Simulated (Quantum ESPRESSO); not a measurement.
## ScF3 in Quantum ESPRESSO: the effect of pseudo set

Crystal: ScF3.

```
Sc F
1.0
     4.01245    0.00000    0.00000
     0.00000    4.01245    0.00000
     0.00000    0.00000    4.01245
Sc F
1 3
Direct
  0.00000 0.00000 0.00000
  0.00000 0.00000 0.50000
  0.00000 0.50000 0.00000
  0.50000 0.00000 0.00000
```

Alike in all runs:

```yaml
Program: Quantum ESPRESSO 7.5
Task: phonons
Functional: LDA
k_mesh: 4 × 4 × 4, shifted
Occupations: fermi-dirac, width 0.05 eV
Spin: no spin polarisation
```

Each run relaxes the cell or the atoms first.

Q: One run gave: highest phonon frequency 454 cm⁻¹. Which pseudo set did it use?
A. PseudoDojo 0.4.1 SR LDA standard
B. GBRV 1.5 LDA
C. JTH 2.0 LDA
D. PseudoDojo 0.4.1 SR LDA stringent

A: C.

```csv
pseudo set,cutoff,highest phonon frequency (cm⁻¹)
GBRV 1.5 LDA,612 eV,446
JTH 2.0 LDA,707 eV,454
PseudoDojo 0.4.1 SR LDA standard,1143 eV,442
PseudoDojo 0.4.1 SR LDA stringent,1143 eV,442
```

Caveats: the cell is more than 3 GPa from zero pressure, which shifts response properties (some runs).

Run times: 4 timed runs behind this (LDA phonon) needed 6.5 to 14 min of wall time each, on one thread of Intel Xeon at 2.5 GHz (Skylake/Cascade Lake). The hosts were shared with other jobs.
